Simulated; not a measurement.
**C6H8: geometry optimisation from a Python script**

What geometry does C6H8 take? The task is a geometry optimisation, for C6H8. SMILES: C1CC=CC=C1.

Program: an electronic-structure code, driven from Python. Level of theory: B3LYP+D4/6-31G*. These are calculated values, not measurements.

### 1 The structure

Bond lengths: C1–C2 1.541 Å, C2–C3 1.503 Å, C3–C4 1.340 Å, C4–C5 1.441 Å, C1–C6 1.503 Å, C5–C6 1.340 Å, C1–H7 1.097 Å, C1–H8 1.097 Å, C2–H9 1.097 Å, C2–H10 1.097 Å, C3–H11 1.086 Å, C4–H12 1.086 Å, C5–H13 1.086 Å, C6–H14 1.086 Å. Angles (14 of 24 angles, heavy atoms first): C1–C2–C3 115.1°, C2–C1–C6 115.1°, C2–C3–C4 122.5°, C3–C4–C5 121.4°, C4–C5–C6 121.4°, C1–C6–C5 122.5°, C1–C2–H9 108.8°, C1–C2–H10 109.2°, C3–C2–H9 109.1°, C3–C2–H10 108.0°, C2–C1–H7 109.2°, C2–C1–H8 108.8°, C6–C1–H7 108.0°, C6–C1–H8 109.1°.

The script holds or builds the structure itself.

### 2 Script

c6h8_opt.py reads:

```python
# -*- coding: utf-8 -*-
import itertools
import warnings

import dft as az
from ase import Atoms
from ase.data import atomic_numbers, covalent_radii
import numpy as np
import pandas as pd


def main():
    warnings.simplefilter("ignore", az.DeckWarning)

    atoms = Atoms(["C", "C", "C", "C", "C", "C", "H", "H", "H", "H", "H", "H", "H", "H"], positions=[
        [-1.1269, 0.5608, 0.4244],
        [-1.0302, -0.7316, -0.4098],
        [0.3628, -1.2636, -0.6007],
        [1.454, -0.5548, -0.2801],
        [1.3522, 0.777, 0.2611],
        [0.1674, 1.3056, 0.5971],
        [-1.5134, 0.3175, 1.422],
        [-1.8653, 1.2263, -0.0385],
        [-1.6484, -1.5045, 0.0622],
        [-1.4635, -0.5532, -1.4019],
        [0.4693, -2.2566, -1.0273],
        [2.4482, -0.9629, -0.4372],
        [2.2718, 1.3366, 0.4053],
        [0.1221, 2.3034, 1.0233],
    ])
    geometry = az.Crystal.molecule_from_ase(atoms)

    job = geometry.calculation().basis(gaussian="6-31G*").functional("b3lyp", dispersion="d4")
    symbols = [site.symbol for site in geometry.cartesian_sites]
    start = np.array([site.position_ang for site in geometry.cartesian_sites], dtype=float)
    summary = job.relax(force_tolerance=0.02, max_steps=100).run(threads=1).report
    end = np.array(summary["positions_ang"])

    print(f"E = {summary['free_energy_ev']:.6f} eV = {summary['free_energy_ev'] / 27.211386246:.7f} Ha")
    print("converged:", summary["converged"], " doubts:", summary["published_state_doubts"] or "none")

    radius = [covalent_radii[atomic_numbers[s]] for s in symbols]
    span = lambda where, i, j: np.linalg.norm(where[i] - where[j])
    bonded = [(i, j) for i, j in itertools.combinations(range(len(symbols)), 2) if min(span(start, i, j), span(end, i, j)) < 1.2 * (radius[i] + radius[j])]
    print("pair        before    after (A)")
    for i, j in bonded:
        print(f"{symbols[i]}{i}-{symbols[j]}{j}".ljust(10), f"{span(start, i, j):8.4f} {span(end, i, j):8.4f}")

    charges = summary["charge_distribution"]
    table = pd.DataFrame({"atom": symbols, "mulliken": charges["mulliken_charges_e"], "lowdin": charges["lowdin_charges_e"]})
    print(table.round(3).to_string())
    print("dipole (e A):", np.round(charges["dipole_moment_e_ang"], 4) + 0.0)
    with open("c6h8_opt.xyz", "w") as handle:
        handle.write(f"{len(symbols)}\nrelaxed C6H8\n")
        handle.writelines(f"{s:2s} {x:11.6f} {y:11.6f} {z:11.6f}\n" for s, (x, y, z) in zip(symbols, end))


if __name__ == "__main__":
    main()
```

### 3 The calls as engine input

The package turns the script's settings into the engine's input:

```yaml
crystal:
  periodic: [false, false, false]
  atoms:
    - { symbol: C, position_ang: [-1.1269, 0.5608, 0.4244] }
    - { symbol: C, position_ang: [-1.0302, -0.7316, -0.4098] }
    - { symbol: C, position_ang: [0.3628, -1.2636, -0.6007] }
    - { symbol: C, position_ang: [1.454, -0.5548, -0.2801] }
    - { symbol: C, position_ang: [1.3522, 0.777, 0.2611] }
    - { symbol: C, position_ang: [0.1674, 1.3056, 0.5971] }
    - { symbol: H, position_ang: [-1.5134, 0.3175, 1.422] }
    - { symbol: H, position_ang: [-1.8653, 1.2263, -0.0385] }
    - { symbol: H, position_ang: [-1.6484, -1.5045, 0.0622] }
    - { symbol: H, position_ang: [-1.4635, -0.5532, -1.4019] }
    - { symbol: H, position_ang: [0.4693, -2.2566, -1.0273] }
    - { symbol: H, position_ang: [2.4482, -0.9629, -0.4372] }
    - { symbol: H, position_ang: [2.2718, 1.3366, 0.4053] }
    - { symbol: H, position_ang: [0.1221, 2.3034, 1.0233] }
basis:
  gaussian:
    orbitals: "6-31G*"
hamiltonian:
  xc: b3lyp
  dispersion: d4
relax:
  f_tol: 0.02
  max_steps: 100
```

### 4 Running it

On the command line:

```sh
python c6h8_opt.py
```

**Question.** What results will this script give? Wanted: total energy; dipole moment; moves of the relaxation; energy gained; last largest force component.

**Answer**, as computed:

| quantity | value |
| --- | --- |
| total energy | -6352.1727 eV |
| dipole moment | 0.37 D |
| moves of the relaxation | 8 |
| energy gained | 0.090 eV |
| last largest force component | 0.0077 eV/Å |

After 8 moves the largest shift is 0.423 Å. Measured dipole moment of C6H8: 0.437 D (NIST CCCBDB Release 22 (SRD 101), experimental dipoles). This calculation gives 0.37 D (-14.8 %). What to keep in mind:
- The end point is the stationary point reached from this start; no frequency run checks that it is a minimum, and the basis set is modest.
- The Löwdin charges here are taken after orthogonalising the functions within each atom; they differ from plain Löwdin charges, and their signs can be unphysical.
- b3lyp holds the VWN-RPA fit, as in Gaussian; the form of ORCA and Turbomole is b3lyp5.

**Sources of the measured values.**

From NIST CCCBDB Release 22 (SRD 101), experimental dipoles, for the gas of C6H8: dipole moment 0.437 D.

Timing: of two timed runs behind this (inputs of 14 atoms), the shorter took 76 s of wall time and the longer 77 s, on one thread of Arm Neoverse V1. The hosts were shared with other jobs. The program was a development build.
